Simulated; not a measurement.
A run of the program:

Contents of input.yaml:

```yaml
crystal:
  lattice:
    - [3.18, 0.0, 0.0]
    - [0.0, 3.18, 0.0]
    - [0.0, 0.0, 3.18]
  atoms:
    - { symbol: Pd, position: [0.0, 0.0, 0.0] }
    - { symbol: Ti, position: [0.5, 0.5, 0.5] }
kpoints:
  mp_grid: { grid: [6, 6, 6] }
  band_path:
    path:
      - [0.0, 0.0, 0.0]
      - [0.0, 0.5, 0.0]
      - [0.5, 0.5, 0.0]
      - [0.0, 0.0, 0.0]
      - [0.5, 0.5, 0.5]
      - [0.0, 0.5, 0.0]
    npoints: 8
scf:
  occupations: { method: fermi_dirac, width: 0.05 }
hamiltonian:
  xc: pbesol
  pseudopotentials: { kind: all_electron, lapw: { basis_error: 0.001 } }
output:
  forces: true
  stress: true
  eigenvalues: true
```

Potentials or basis: all-electron LAPW, scalar-relativistic.

The run is started by

```sh
$ dft run input.yaml --threads 1 --pin off --max-ram 3072MiB --backend cpu --events-out ev --progress --plain --runs-dir out
```

Hardware: 1 thread of Arm Neoverse V1, with other jobs on the host.

Problem. Estimate the wall time of this run.

Solution. It took 11 s on 1 thread of Arm Neoverse V1, with other jobs on the host, peak memory 0.27 GiB. Counts: scf iterations 12, plane waves 305, k points 20, bands 24.
